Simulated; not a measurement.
## SCF settings and convergence: Cu

The cell (1 atom) is Cu as a measured crystal structure (space group Fm-3m). Source: COD entry 9011604; the sample's temperature and pressure aren't taken into account, and it need not be the stable phase.

```
CELL_PARAMETERS angstrom
0.00000 1.79850 1.79850
1.79850 0.00000 1.79850
1.79850 1.79850 0.00000
ATOMIC_POSITIONS crystal
Cu 0.00000 0.00000 0.00000
```

Numbers behind element symbols give the atom's place in this list.

Computed with an electronic-structure code, DFT, PBE, PAW, plane waves, scalar-relativistic.

```
Plane-wave cutoff : 420 eV
k-point mesh      : 11×11×11 (Γ-centred)
Occupations       : Fermi–Dirac smearing, 0.05 eV
Spin              : off
```

The starting density is a sum of atomic densities corrected by a trained network, so it is already close to self-consistency.

The run was started with:
```sh
dft run input.yaml --threads 2 --pin off --max-ram 5120MiB --backend cpu --events-out ev --progress --plain --runs-dir out
```

Machine: 2 threads of AMD EPYC 9R45 (Zen 5), on a shared host.

Each row changes the named settings. The search for lower states is off throughout, and rows that name a mixer don't switch to direct minimisation unless they say so. “A, then B” is a new run with the settings A changed by B. Counts include iterations that the program adds to test a close or to solve more bands, and some failed runs stop two short of their limit.

```csv
settings,iteration limit,outcome,wall time (s),result against the default run
default SCF settings,default,converged in 6 iterations,0.3,reference
"Broyden, β 0.9, history 4, no preconditioner",100,converged in 5 iterations,0.21,the same free energy
"Broyden, β 0.5, preconditioner local Kerker",100,converged in 7 iterations,0.25,the same free energy
"linear mixing, β 0.1, no preconditioner",100,converged in 25 iterations,0.35,the same free energy
0 bands beyond the filled ones,100,input refused,0.04,"inconsistent input (scf.n_extra_bands, scf.occupations.method): n_bands = 10 leaves no empty band above the 10 bands per channel that the deck's 19 electrons occupy, [...]"
"0 bands beyond the filled ones, then 12 bands beyond the filled ones",100,converged in 6 iterations,0.25,the same free energy
"linear mixing, β 0.05, no preconditioner",100,converged in 49 iterations,0.51,the same free energy
"Fermi–Dirac width 0.01 eV, no switch to direct minimisation",100,converged in 6 iterations,0.23,"free energy shifted by +0.5 meV/atom, zero-width estimate shifted by -0.2 meV/atom"
"Anderson, β 1.0, history 2, no preconditioner",100,converged in 5 iterations,0.22,the same free energy
"Methfessel–Paxton smearing, width 0.3 eV",100,converged in 4 iterations,0.22,"free energy shifted by +1.3 meV/atom, zero-width estimate shifted by +0.1 meV/atom"
"Broyden, β 0.3, preconditioner Resta",100,converged in 7 iterations,0.23,the same free energy
```

With the default settings (MSR1 mixing, preconditioner none) the run converges, with no gap on the k-mesh. At the default threshold and band count the same state takes 5 iterations at best (“Broyden, β 0.9, history 4, no preconditioner”) and 49 at worst (“linear mixing, β 0.05, no preconditioner”). 1 of 11 runs gave no result.
